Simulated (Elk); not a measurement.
TiNi: near-edge spectrum at the Ti L2,3 edge

```
Ti Ni
1.0
     3.01500    0.00000    0.00000
     0.00000    3.01500    0.00000
     0.00000    0.00000    3.01500
Ti Ni
1 1
Cartesian
  1.5075 1.5075 1.5075
  0.0000 0.0000 0.0000
```

Atom numbers follow the list: Ti1, Ni2.

Conventional cell: a = 3.015 Å, b = 3.015 Å, c = 3.015 Å, α = 90.00°, β = 90.00°, γ = 90.00°. Ti (atom 1) is surrounded by 8 Ni at 2.61 Å. Ni (atom 2) has 8 Ti at 2.61 Å as nearest neighbours.

The cell comes from COD entry 1100132, which wasn't checked; take it as a given geometry.

The calculation used DFT, PBE, all-electron APW+lo, Dirac cores, scalar-relativistic bands with second-variational spin-orbit coupling (Elk 11.2.3 with local patches).

The runs use a Γ-centred 11×11×11 k mesh, Fermi–Dirac smearing of 0.272 eV, R·Kmax = 8 on the mean sphere radius, lmax = 10, spin-polarised from start moments Ni2 up (the moments died away, and the run ended non-magnetic); no run of a second program bears this one out, and levels, gaps and moments can depend on Elk's basis and start; second-variational spin–orbit splittings of p shells run somewhat low.

The Ti 2p shell is put among the bands by a local orbital, and Im ε is summed over dipole transitions between independent particles: no core hole and no many-body shifts, Lorentzian width 0.27 eV, then smoothed by a Gaussian of σ = 0.45 eV. The mean is that of the xx, yy and zz components. Energies count from the threshold (the core level to the lowest empty state), 437 eV on the Kohn–Sham scale; measured edges lie higher. Transitions from the deeper spin–orbit partner start 5.7 eV higher, and overlap the range shown. Heights depend on the basis, and the smearing of the occupations adds weight just under the threshold. Peak positions grow less certain, by 1 to 2 eV, past some 12 eV over an onset, and fine ripples come from the finite k mesh.

Q: Where do the distinct peaks (prominence of 5 units or more within the range shown) of the orientation-averaged spectrum lie (height, with the largest as 100)?

A: 2.2 eV (100), 7.9 eV (70).

Q: Tabulate the spectrum, scaled to 100 at the maximum of the mean.

A: 
```
E − threshold (eV)  mean
              -1.4     5
              -0.9    11
              -0.3    26
               0.2    51
               0.8    74
               1.3    87
               1.9    98
               2.4    94
               3.0    64
               3.5    46
               4.1    41
               4.6    34
               5.2    31
               5.7    36
               6.3    45
               6.8    52
               7.4    61
               7.9    70
               8.5    59
               9.0    44
               9.6    38
              10.1    34
              10.7    30
              11.2    25
              11.8    21
              12.3    19
              12.9    19
              13.4    20
              14.0    21
              14.5    21
              15.1    20
              15.6    19
              16.2    19
              16.7    19
              17.3    19
              17.8    18
```

The Elk run behind this (2 atoms in its input) needed 33 min of wall time on one thread of Arm Neoverse N1. Command: `OMP_NUM_THREADS=1 elk`. The host was shared with other jobs.
